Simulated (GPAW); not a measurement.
Crystal: SnS2 (Berndtite-2T).

```
Sn S
1.0
     3.63900    0.00000    0.00000
    -1.81950    3.15147    0.00000
     0.00000    0.00000    5.86800
Sn S
1 2
Direct
  0.00000 0.00000 0.00000
  0.66667 0.33333 0.75000
  0.33333 0.66667 0.25000
```

```yaml
Program: GPAW 26.7.0
Task: relaxation of cell and atoms
Functional: BLYP
Dispersion: D3
Potentials_or_basis: PAW data sets generated in the run's folder for this functional
Cutoff: 600 eV
Basis: pw
k_mesh: 6 × 6 × 3
Occupations: fermi-dirac, width 0.05 eV
Spin: no spin polarisation
```

At the start: pressure 5.7 GPa; volume 22.43 Å³/atom.

Q: Where does the relaxation end?

A: Over 8 steps the energy falls by 30.5 meV/atom and the volume is 24.00 Å³/atom (+7.0 %); space group P-3m1 (No. 164, to 0.05 Å).

The path:
| step | energy change (eV) | largest force (eV/Å) | pressure (GPa) | volume (Å³) |
| --- | --- | --- | --- | --- |
| 1 | 0.0000 | 0.5065 | 5.71 | 67.30 |
| 2 | -0.0316 | 0.3137 | 4.34 | 68.07 |
| 3 | -0.0778 | 0.1722 | 0.72 | 70.54 |
| 4 | -0.0817 | 0.2037 | 0.27 | 70.99 |
| 5 | -0.0877 | 0.1827 | -0.34 | 71.82 |
| 6 | -0.0906 | 0.0985 | -0.39 | 72.15 |
| 7 | -0.0915 | 0.0171 | -0.15 | 72.10 |
| 8 | -0.0915 | 0.0019 | -0.03 | 72.01 |

Final structure:
```
CELL_PARAMETERS angstrom
3.75401 0.00000 0.00000
-1.87700 3.25107 0.00000
0.00000 0.00000 5.89999
ATOMIC_POSITIONS crystal
Sn 0.00000 0.00000 0.00000
S 0.66667 0.33333 0.74931
S 0.33333 0.66667 0.25069
```

Caveat: the real-space grid changes only in steps as the cell moves.

Timing: the BLYP+D3 cell relaxation behind this (3 atoms in its input) needed 94 s of wall time on one thread of Arm Neoverse V2. The host was shared with other jobs, which can slow a run.
